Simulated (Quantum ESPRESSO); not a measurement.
MgTe:

```
Te Mg
1.0
     0.00000    2.97240    2.97240
     2.97240    0.00000    2.97240
     2.97240    2.97240    0.00000
Te Mg
1 1
Cartesian
  2.9724 2.9724 2.9724
  0.0000 0.0000 0.0000
```

The cell comes from a database or a generator and needn't be the stable form of this composition.

- Program: Quantum ESPRESSO 7.5
- Task: phonons
- Functional: PBE
- Potentials or basis: SSSP 1.3 efficiency PBE
- Cutoff: 748 eV
- Density cutoff: 5987 eV
- k mesh: 8 × 8 × 8, shifted
- Occupations: fermi-dirac, width 0.05 eV
- Spin: no spin polarisation
- Mixing beta: 0.5
- Most SCF iterations: 120
- SCF threshold: 4e-10 Ry

The first run showed a gap, so the response started from a second, tighter run with fixed occupations.

Problem. How polar is the lattice: what are the Born charges, the two dielectric constants and the LO-TO splitting?

Solution. Born charges ±2.73 e; dielectric constants 9.00 (electrons alone) and 25.35 (static); transverse and longitudinal modes at 145 and 243 cm⁻¹.

Run time: the PBE phonon run behind this took 11 min of wall time on one thread of Arm Neoverse V2. The host was shared with other jobs, which can slow a run.
